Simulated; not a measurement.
# What is wrong with this input? (MnPt)

The input below was meant for crystalline MnPt, with PBE, plane waves and PAW.

```yaml
crystal:
  lattice:
    - [2.83, 0.0, 0.0]
    - [0.0, 2.83, 0.0]
    - [0.0, 0.0, 3.66]
  atoms:
    - { symbol: Mn, position: [0.0, 0.0, 0.0], spin: 2.0 }
    - { symbol: Pt, position: [0.5, 0.5, 0.5] }
basis:
  ecutwfc: 420
kpoints:
  mp_grid: { grid: [14, 14, 12] }
hamiltonian:
  xc: pbe
scf:
  occupations: { method: gaussian, width: 0.1 }
output:
  forces: true
  stress: true
  eigenvalues: true
  populations: true
magnetization:
  spin_polarized: false
```

Command:

```bash
dft run input.yaml --threads 1 --pin off --max-ram 2560MiB --backend cpu --events-out ev --progress --plain --runs-dir out
```

Output, shortened:

```text
Error: inconsistent input (magnetization.spin_polarized): false but per-atom `spin:`, `per_species`, `initial_magnetization`, `magnetic_field`, or `spin_locking` is set
```

**Question.** Why did this happen?

**Answer.** The fault is starting moments without spin polarisation. Moments need two spin channels. The cure is spin polarisation switched on.

The change to the input:

```diff
 crystal:
   atoms:
-    - { symbol: Mn, position: [0.0, 0.0, 0.0], spin: 2.0 }
-    - { symbol: Pt, position: [0.5, 0.5, 0.5] }
+    - { symbol: Mn, position: [0.0, 0.0, 0.0], spin: 4.05 }
+    - { symbol: Pt, position: [0.5, 0.5, 0.5], spin: 0.42 }
 magnetization:
-  spin_polarized: false
+  spin_polarized: true
```

Result of the mended run: a pressure of 4.70 GPa, no gap, site moments (μB) Mn +3.75, Pt +0.39.

The mended run took 31 s on 1 thread of Arm Neoverse V1 (shared host), peak memory 0.52 GiB.